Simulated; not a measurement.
# AgI: stress in a strained cell, part 2 of 2

Aim: deform AgI (equal xx and yy strain of -2 %) and compute stress, forces and field gradients with LAPW, PAW and all-electron datasets made for the crystal.

DFT PBE; a database cell (COD). «Crystal datasets» are all-electron PAW datasets made for this crystal. The steps go on from the part before.

### 5 Datasets made for this crystal

The input, input.yaml:

```yaml
crystal:
  lattice:
    - [4.4884015492, 0.0, 0.0]
    - [-2.2442007746, 3.8870697639, 0.0]
    - [0.0, 0.0, 7.51]
  atoms:
    - { symbol: Ag, position: [0.3333333333, 0.6666666667, 0.0] }
    - { symbol: Ag, position: [0.6666666667, 0.3333333333, 0.5] }
    - { symbol: I, position: [0.3333333333, 0.6666666667, 0.375] }
    - { symbol: I, position: [0.6666666667, 0.3333333333, 0.875] }
kpoints:
  mp_grid: { grid: [8, 8, 4] }
scf:
  occupations: { method: fermi_dirac, width: 0.01 }
hamiltonian:
  xc: pbe
  pseudopotentials: { kind: all_electron, datasets: crystal }
output:
  forces: true
  stress: true
  eigenvalues: true
  efg: { contact_densities: true }
```

The run is started by

```sh
dft run input.yaml --threads 1 --pin off --max-ram 4096MiB --backend cpu --events-out ev --progress --plain --runs-dir out
```

The program printed:

```text
hamiltonian.pseudopotentials.datasets: crystal makes datasets for this crystal and solves the spheres of its atoms anew in each pass: cutoff 240.0 eV, the density's 960.0 eV; for an error of 0.50 meV an atom under PBE, 2.0 meV for the cell; an energy difference from a run of another recipe may be off by several times the error for the cell, under r2SCAN by more, where some 0.1 meV an atom stays at smaller errors; Ag in spheres of 1.376 Å, 11 of its electrons in bands, 8 on its site; I in spheres of 1.376 Å, 7 of its electrons in bands, 10 on its site; only band paths and densities of states list, in semicore columns, the levels of the semicore shells that are solved separately: 4s of Ag, 4p of Ag, 4d of I
Ag, I: output.efg is read without spin–orbit coupling, which moves field gradients at and beside such atoms by some per cent and up to a factor of two; PAW files take it under magnetization.noncollinear and magnetization.spin_orbit
Engine: dft
Pseudopotentials: kind: all_electron
Pseudopotential: Ag, paw, valence charge 19, recommended cutoff 240 eV (normal), Koelling and Harmon's equation, gaussian nucleus
Pseudopotential: I, paw, valence charge 17, recommended cutoff 240 eV (normal), Koelling and Harmon's equation, gaussian nucleus
Functional definition: PBE
  parameter kappa = 0.804
  parameter beta = 0.06672455060314922
  exchange = pbe_x(kappa = kappa, mu = beta*pi^2/3)
  correlation = pbe_c(beta = beta)
Crystal: 4 atoms, lattice volume = 131.025 Å³
Basis set: ecut = 240 eV, 1099 PW (Γ), exchange–correlation on 48×48×80 points (8 copies of the dense FFT grid, shifted against one another)
Bands: 22, of which v1, the nominal top of the filled ones, is band 18 counted from 1 (17 counted from 0)
Symmetry: 12 space group operations
Space group: P63mc (ITA 186), of the structure as read, at distance tolerance 5.1e-5 Å
k-points: 30 of 256 (time reversal used)
Non-local potential: Ag, projectors of the file, l = 0: 1, l = 1: 1, l = 2: 2
Non-local potential: I, projectors of the file, l = 0: 1, l = 1: 1
PAW form: soft (Blöchl's): semilocal exchange-correlation on the pseudo side does not see the compensation charge
PAW one-centre angular grid: Ag, 590 points (default); XC on its mesh's 1875 points in the sphere
PAW one-centre angular grid: I, 110 points (default); XC on its mesh's 1859 points in the sphere
Initial density: superposition of atomic densities (neutral atoms: chi_scale 0, normalization atom)
Initial wavefunctions: pseudopotential atomic-orbital guess
Functional: x = pbe(κ = 0.804, μ = 0.2195149727645171), c = pbe(β = 0.06672455060314922)
iter 1 solved again at ethr=2.67e-3 eV; its pass at ethr=1.00e-1 eV (dr2=9.61e-1 eV) is discarded
SCF iter   1: F=—  HF=-676597.511396 eV  |F-HF|=—  |Δ(HF+E_count)|=         —  Δρ=2.10e-2  dr2=7.92e-1  ethr=2.67e-3  ⟨swp⟩=5.3  Hψ=3789  notcnv=0
preconditioner: auto → Resta (q_TF=auto, 2.200 Å⁻¹)  ε∞=6.6  [insulator: Δε(μ)=1.155 eV  Ē_g=8.213 eV  σ=0.010 eV  W_gap=1.00  n_scr=22 (ndim 8)  ℏωp=19.5 eV  f_vac=0.033  D(μ)=0.00/eV (n_scr^D=0)  ε∞_Penn≈6.6]
SCF iter   2: F=—  HF=-676597.318422 eV  |F-HF|=—  |Δ(HF+E_count)|=   1.93e-1  Δρ=7.59e-3  dr2=9.67e-2  ethr=2.20e-3  ⟨swp⟩=3.0  Hψ=1427  notcnv=0
SCF iter   3: F=—  HF=-676597.295845 eV  |F-HF|=—  |Δ(HF+E_count)|=   2.26e-2  Δρ=3.36e-3  dr2=1.61e-2  ethr=2.69e-4  ⟨swp⟩=3.7  Hψ=1796  notcnv=0  defer=7
SCF iter   4: F=—  HF=-676597.299296 eV  |F-HF|=—  |Δ(HF+E_count)|=   3.45e-3  Δρ=1.74e-3  dr2=3.92e-3  ethr=4.46e-5  ⟨swp⟩=3.6  Hψ=1928  notcnv=0  defer=6
SCF iter   5: F=—  HF=-676597.300431 eV  |F-HF|=—  |Δ(HF+E_count)|=   1.14e-3  Δρ=8.67e-4  dr2=1.16e-3  ethr=1.09e-5  ⟨swp⟩=2.6  Hψ=1340  notcnv=0  defer=4
iter 6 solved again at ethr=1.94e-7 eV; its pass at ethr=3.22e-6 eV (dr2=6.97e-5 eV) is discarded
SCF iter   6: F=—  HF=-676597.300758 eV  |F-HF|=—  |Δ(HF+E_count)|=   3.27e-4  Δρ=1.85e-4  dr2=7.01e-5  ethr=1.94e-7  ⟨swp⟩=3.0  Hψ=3023  notcnv=0  defer=2
SCF iter   7: F=—  HF=-676597.300819 eV  |F-HF|=—  |Δ(HF+E_count)|=   6.10e-5  Δρ=1.38e-4  dr2=2.88e-5  ethr=1.94e-7  ⟨swp⟩=3.1  Hψ=1354  notcnv=0  defer=2
SCF iter   8: F=—  HF=-676597.300859 eV  |F-HF|=—  |Δ(HF+E_count)|=   3.97e-5  Δρ=1.72e-5  dr2=6.26e-7  ethr=8.01e-8  ⟨swp⟩=3.1  Hψ=1588  notcnv=0  defer=2
SCF iter   9: F=—  HF=-676597.300861 eV  |F-HF|=—  |Δ(HF+E_count)|=   2.57e-6  Δρ=9.23e-6  dr2=1.79e-7  ethr=1.74e-9  ⟨swp⟩=3.2  Hψ=1713  notcnv=0  defer=2
SCF iter  10: F=-676597.300862 eV  HF=-676597.300862 eV  |F-HF|=9.31e-9  |Δ(HF+E_count)|=   3.76e-7  Δρ=2.05e-6  dr2=6.85e-9  ethr=4.96e-10  ⟨swp⟩=3.1  Hψ=1688  notcnv=0  defer=2
SCF 1 converged in 10 iterations: F = -676597.300861 eV  dr2 = 6.85e-9
  Residual-converged pass: ⟨swp⟩=3.5  Hψ=1643  notcnv=0  max |occ|·‖R‖ = 6.7e-6 eV (tolerance 6.7e-6 eV)  dr2=6.76e-9  dr2_onsite=4.46e-9  max |Δocc| = 0.0e0
SCF converged after 10 iterations
Free energy (F): -676597.300861 eV
Harris-Foulkes:  -676597.300861 eV  (|F-HF|=9.31e-9)
Internal energy: -676597.300861 eV  (E = F + TS)
E sigma→0 (E₀):  -676597.300861 eV
Past the cutoff: the bands carry plane waves up to 1.75 times it, of which those up to 1.5 times it add -0.000323 eV an atom, each by itself; the spheres take 0.000410 eV an atom off the energy for waves past 1.75 times it
By the cutoff:   a pressure is off by up to 0.007 GPa (1.2 times the spheres' own share and the shells' term, over an atom's volume, and 0.004 GPa: a bound that held against runs at twice the plane waves)
Past the cutoffs: a stress includes 0.0016 GPa for waves and charges beyond them, in addition to the slope of what the spheres take
In the spheres:  the bands' charges fall short by 5.2e-7 e at most (sound up to 1e-3), those of shells solved beside the bands by 1.8e-7 e (sound up to 5e-4)
Fermi energy:    9.548859 eV
--- Per-component energies (eV) ---
  The terms above E_closure are by the made datasets' own strengths, without shells solved beside the bands.
--- Forces (eV/Å), atoms counted from 1 ---
  atom   1  Ag    -0.00000000     0.00000000     0.15555113
  atom   2  Ag     0.00000000    -0.00000000     0.15555113
  atom   3  I      0.00000000    -0.00000000    -0.15553735
  atom   4  I      0.00000000     0.00000000    -0.15553735
  max |Σ_I F_I| component: 2.76e-5 eV/Å
--- Stress (GPa, compression-positive) ---
        4.173987       0.000000       0.000000
       -0.000000       4.173987       0.000000
        0.000000       0.000000       2.711219
  P = ⅓ Tr σ = 3.6864 GPa (36.864 kbar)
  It holds what live shells' own plane waves past their cutoff add
--- PAW observables at the nuclei: V_zz in 10²¹ V/m², potentials from the cell's mean, atoms counted from 1 ---
  atom   1  Ag V_zz =    +1.025507   η = 0.0000   by run symmetry: allowed
            electrostatic potential = -7474.396284 V   contact ρ = 948382.924599 e/Å³
  atom   2  Ag V_zz =    +1.025507   η = 0.0000   by run symmetry: allowed
            electrostatic potential = -7474.396284 V   contact ρ = 948382.924599 e/Å³
  atom   3  I  V_zz =    +0.997175   η = 0.0000   by run symmetry: allowed
            electrostatic potential = -8888.062400 V   contact ρ = 1603733.692457 e/Å³
  atom   4  I  V_zz =    +0.997175   η = 0.0000   by run symmetry: allowed
            electrostatic potential = -8888.062400 V   contact ρ = 1603733.692457 e/Å³
--- Band table (eV; the first three rows and the last of 30) ---
  k-point 0: bands = ["-4.2239", "-3.9133", "4.3563", "4.3563", "4.3861", "4.4189", "4.4936", "4.4936", "5.5260", "5.5260", "5.6258", "5.6258", "5.7442", "8.1429", "8.1429", "8.7242", "8.8746", "8.8746", "10.2162", "11.5426"]
  k-point 1: bands = ["-4.1804", "-3.9609", "4.3431", "4.3496", "4.3722", "4.3722", "4.4688", "4.4688", "5.5439", "5.5439", "5.6151", "5.6151", "6.1308", "8.0337", "8.2438", "8.2438", "8.7603", "8.7603", "10.8979", "11.5856"]
  k-point 2: bands = ["-4.0727", "-4.0727", "4.3008", "4.3008", "4.4161", "4.4161", "4.4161", "4.4161", "5.5830", "5.5830", "5.5830", "5.5830", "7.0030", "7.0030", "8.4954", "8.4954", "8.4954", "8.4954", "11.5449", "11.5449"]
  k-point 29: bands = ["-3.8083", "-3.8083", "4.3241", "4.3241", "4.5434", "4.5434", "4.8150", "4.8150", "5.5231", "5.5231", "5.7621", "5.7621", "5.9061", "5.9061", "6.8430", "6.8430", "7.5582", "7.5582", "12.6621", "12.6621"]
```

It took 23 s on 1 thread of Arm Neoverse V1, shared host; peak memory 0.65 GiB.

This run gives: pressure 3.69 GPa; gap on the k mesh 1.34 eV; largest force 0.156 eV/Å; Vzz Ag1 1.03 (η = 0.00), I3 1.00 (η = 0.00) (10²¹ V/m²).

### 6 Stress and forces compared

Stress (GPa, compression positive):

```tsv
method	xx	yy	zz	yz	xz	xy
LAPW	4.17	4.17	2.71	0.00	0.00	0.00
PAW	4.16	4.16	2.70	0.00	0.00	0.00
crystal datasets	4.17	4.17	2.71	0.00	0.00	0.00
```

Forces (eV/Å):

```tsv
atom	LAPW x	LAPW y	LAPW z	PAW x	PAW y	PAW z	crystal datasets x	crystal datasets y	crystal datasets z
Ag1	0.000	0.000	0.155	0.000	0.000	0.155	0.000	0.000	0.156
Ag2	0.000	0.000	0.155	0.000	0.000	0.155	0.000	0.000	0.156
I3	0.000	0.000	-0.155	0.000	0.000	-0.155	0.000	0.000	-0.156
I4	0.000	0.000	-0.155	0.000	0.000	-0.155	0.000	0.000	-0.156
```

| method | pressure (GPa) | gap on the k mesh (eV) | largest force (eV/Å) | Vzz Ag1 (10²¹ V/m²) | Vzz I3 (10²¹ V/m²) | SCF cycles, all passes |
| --- | --- | --- | --- | --- | --- | --- |
| LAPW | 3.69 | 1.34 | 0.155 | – | – | 9 |
| PAW | 3.67 | 1.34 | 0.155 | 1.02 | 0.99 | 7 |
| crystal datasets | 3.69 | 1.34 | 0.156 | 1.03 | 1.00 | 10 |

### 7 What came out

This closing draws on all 2 parts.

| quantity | value |
| --- | --- |
| pressure | LAPW 3.69, PAW 3.67, crystal datasets 3.69 GPa |
| largest shear or deviatoric stress (LAPW) | 0.98 GPa |

What this shows: The largest part of the stress beyond the pressure is 0.98 GPa in size, in the zz component; the atoms are carried along and not relaxed. No run of the undeformed cell stands beside it, so the pressure holds what the given cell had before the change. Crystal datasets: stress within 0.01 GPa of LAPW, forces within 1 meV/Å. Spin-orbit coupling is left out, though the cell holds I; in elements this heavy it can shift bands and gaps by tenths of an eV.

The gaps are Kohn-Sham values of a semilocal functional, not quasiparticle or optical gaps. Such gaps usually fall short of the measured ones; spin-orbit coupling, left out here, narrows gaps with I, so the two errors partly cancel.
